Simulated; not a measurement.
TlBr: the gap under strain

TlBr, Fm-3m, a = 6.560 Å. This isn't the usual stable structure of the compound. The program: PBEsol, PAW, 420 eV, Γ-centred 6×6×4 mesh on 4 atoms, Gaussian smearing 0.02 eV; no spin polarisation. Series: equal strain along all axes, cell held, atoms fixed by symmetry; x is the strain in per cent. The gap is sought over the whole zone.

| x (%) | gap y (eV) |
| --- | --- |
| -3.0 | 1.430 |
| -2.0 | ? |
| -1.0 | 1.709 |
| 0.0 | 1.835 |
| 1.0 | 1.952 |
| 2.0 | 2.060 |
| 3.0 | 2.159 |

Problem. Fit y = E0 + c1 x + c2 x² to the other rows, give the deformation potential for this strain, and predict the missing gap.

Solution. Least squares on the rows shown. y = 1.8350 + 0.12150 x − 0.0045000 x². The deformation potential is 100 c1 = 12.15 eV per unit strain of each axis, or a third of that, 4.05 eV, as the usual dE_g/d ln V. At x = -2.0 the fit asked for gives 1.574 eV. The run gave 1.574 eV, the same to the digits shown.

Spin-orbit coupling is left out, which matters for the bands of heavy elements.

Cost: 14 of the runs behind this (inputs of 4 atoms) needed 8.4 to 27 s of wall time each (median 17 s), on one thread (processor not recorded). The program was a development build.
